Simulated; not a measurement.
WN₂: stationary points along a deformation path

Theory: DFT PBEsol, scalar-relativistic, plane waves, PAW. The runs took a 420 eV cutoff, a Γ-centred 12×12×8 mesh and Gaussian smearing (0.05 eV). Spin–orbit coupling is left out, which matters for the heavy elements here. No spin polarisation. Energies are free energies at this smearing, counted from the undisturbed cell; pressure is positive in compression.

Reference structure (as given, not relaxed at this level; it stands at -6.1 GPa, and it needn't be the usual structure):

```xyz
3
Lattice="2.9164 0.0000 0.0000 -1.4582 2.5257 0.0000 0.0000 0.0000 3.9011" Properties=species:S:1:pos:R:3 pbc="T T T"
W     1.4582    0.8419    1.9506
N     0.0000    0.0000    3.1921
N     0.0000    0.0000    0.7090
```

At fixed volume and fractional coordinates, lengths along (0.000, 0.000, 1.000) are scaled against those across it; ρ is that ratio over its starting value. V = 9.578 Å³/atom. Δσ is the stress along the axis less the mean stress across it (compression positive).

| ρ | ΔE (meV/atom) | Δσ (GPa) | space group |
| --- | --- | --- | --- |
| 0.800 | 690.4 | 138.34 | P-6m2 |
| 0.850 | 382.7 | 116.48 | P-6m2 |
| 0.920 | 100.3 | 60.52 | P-6m2 |
| 0.960 | 24.1 | 29.42 | P-6m2 |
| 1.000 | 0.0 | 0.26 | P-6m2 |
| 1.050 | 32.6 | -33.63 | P-6m2 |
| 1.100 | 124.1 | -64.84 | P-6m2 |
| 1.200 | 445.1 | -119.49 | P-6m2 |
| 1.300 | 899.1 | -164.91 | P-6m2 |

Task: How does the stress give the slope of the energy, and where is the energy stationary?

Result: Along the path d ln(length) is 2/3 d ln ρ on the axis and −1/3 d ln ρ across it, so dE/d ln ρ = −(2/3) V Δσ: the energy falls with ρ where Δσ is positive. Δσ vanishes or changes sign between ρ = 1.000 and 1.050, a minimum (near 1.00 by linear interpolation). Pairs of stationary points between two samples would go unseen, and could change a minimum read from distant neighbours into a maximum.

Task: Integrate that slope from ρ = 1 to 0.850 by the trapezoid rule.

Result: With V/N in Å³ and 1 eV/Å³ = 160.2 GPa the slopes at ρ = 1.000, 0.960, 0.920, 0.850 are -10, -1173, -2412, -4642 meV/atom per unit of ln ρ. The steps add 24.1 + 76.3 + 279.1 = 379.6 meV/atom, against 382.7 from the energies; the trapezoid rule misses the curvature of the slope within each step.

Forces appear on the atoms along this scan, and letting them relax would lower the energy and soften the response. The gap closes along the scan, which can put kinks into the curve.

Cost: 9 runs of about 0.57 core-minutes in all, on Intel Xeon Platinum 8259CL (Skylake/Cascade Lake) (shared hosts).